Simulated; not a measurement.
**Mg3Cd: relaxation and properties**

One table from this session's results is given with a row withheld; the runs are named, their logs left out.

Computed with an electronic-structure code (DFT PBE, scalar-relativistic, plane waves, PAW, unless a step's input says otherwise).

## The starting structure

The structure is hexagonal, space group P6_3/mmc (No. 194). The conventional cell has a = 6.313 Å, b = 6.313 Å, c = 5.074 Å, α = 90.00°, β = 90.00°, γ = 120.00°. Mg (site symmetry mm2) has 4 Cd at 3.12 to 3.16 Å and 8 Mg at 3.13 to 3.16 Å as nearest neighbours. Cd (site symmetry -6m2) is surrounded by 12 Mg at 3.12 to 3.16 Å.

Coordinates:

```xyz
8
Lattice="6.3130 0.0000 0.0000 -3.1565 5.4672 0.0000 0.0000 0.0000 5.0740" Properties=species:S:1:pos:R:3 pbc="T T T"
Mg    3.1565    3.6412    1.2685
Mg   -1.5751    4.5542    3.8055
Mg    1.5814    0.9130    1.2685
Mg    0.0000    1.8261    3.8055
Mg    4.7316    0.9130    1.2685
Mg    1.5751    4.5542    3.8055
Cd    0.0000    3.6448    1.2685
Cd    3.1565    1.8224    3.8055
```

Source of the structure: the Crystallography Open Database.

The first run:

(A quick probe on a coarse mesh, which set the mesh and smearing, is not shown.)

input.yaml reads:

```yaml
crystal:
  lattice:
    - [6.313, 0.0, 0.0]
    - [-3.1565, 5.4672183741, 0.0]
    - [0.0, 0.0, 5.074]
  atoms:
    - { symbol: Mg, position: [0.833, 0.666, 0.25] }
    - { symbol: Mg, position: [0.167, 0.833, 0.75] }
    - { symbol: Mg, position: [0.334, 0.167, 0.25] }
    - { symbol: Mg, position: [0.167, 0.334, 0.75] }
    - { symbol: Mg, position: [0.833, 0.167, 0.25] }
    - { symbol: Mg, position: [0.666, 0.833, 0.75] }
    - { symbol: Cd, position: [0.3333333333, 0.6666666667, 0.25] }
    - { symbol: Cd, position: [0.6666666667, 0.3333333333, 0.75] }
basis:
  ecutwfc: 420
kpoints:
  mp_grid: { grid: [9, 9, 8] }
hamiltonian:
  xc: pbe
scf:
  occupations: { method: gaussian, width: 0.1 }
output:
  forces: true
  stress: true
  eigenvalues: true
relax:
  adjacent_minimum: "off"
  f_tol: 0.005
  max_steps: 80
  cell: { stress_tol: 0.05 }
```

Command:

```
$ dft run input.yaml --threads 4 --pin off --max-ram 10240MiB --backend cpu --events-out ev --progress --plain --runs-dir out
```

Steps of the session up to this table: Full relaxation; The cell under PBEsol; The cell under PBE+D3(BJ); Relaxing with LDA.

One of the session's tables, all rows but one given; the rest of the session is left out.

It belongs to the step «One structure, several functionals». 

| functional | a (Å) | b (Å) | c (Å) | volume (Å³/atom) |
| --- | --- | --- | --- | --- |
| PBE | 6.321 | 6.321 | 5.075 | 21.95 |
| PBEsol | 6.246 | 6.246 | 5.010 | 21.16 |
| PBE+D3(BJ) | ? | ? | ? | ? |
| LDA | 6.153 | 6.153 | 4.931 | 20.21 |

Q: Estimate the row for PBE+D3(BJ) from the others.

**Answer.** a (Å): 6.195; b (Å): 6.195; c (Å): 4.977; volume (Å³/atom): 20.68. In the column «a (Å)» it lies between LDA (6.153) and PBEsol (6.246).

Wall-clock times with 8 atoms in the input, where recorded: PBE single point, 4 s; PBE cell relaxation, 67 s; LDA cell relaxation, 70 s; PBE+D3(BJ) cell relaxation, 71 s; PBEsol cell relaxation, 79 s. They ran on 4 threads of AMD EPYC (Zen 3). The times give a sense of scale, and aren't a controlled comparison. The hosts were shared, and the program was a development build.
